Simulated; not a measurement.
Wires are cut from relaxed bulk BP (P6_3mc, not its usual structure, 11.76 Å³/atom, gap on the mesh 1.08 eV); atoms and period are relaxed, and energies count from that bulk.

The calculation used DFT PBE, scalar-relativistic, plane waves, PAW.

Cutoff 420 eV, Gaussian smearing of 0.05 eV, energies at zero smearing, symmetry of each start kept, collinear spin where a moment is listed.

```tsv
start	atoms	k mesh	excess energy (eV per host atom)	line energy (eV/Å)	period (Å)	gap on the mesh (eV)	size of the moment (μB per cell)	highest filled level or Fermi level under vacuum (eV)
[001] wire, 14 host atoms a period	14	1×1×6	0.810	2.125	5.337	0.16	0.00	-
[001] wire, 20 host atoms a period	20	1×1×6	0.588	2.174	5.408	1.02	0.00	5.91
```

Gaps under about 0.2 eV rest on few k points and may close between them. Each run keeps its start's symmetry and one magnetic start, so lower states can exist.

Cost: 2 runs of about 34 core-minutes in all, on Arm Neoverse V1 (shared hosts).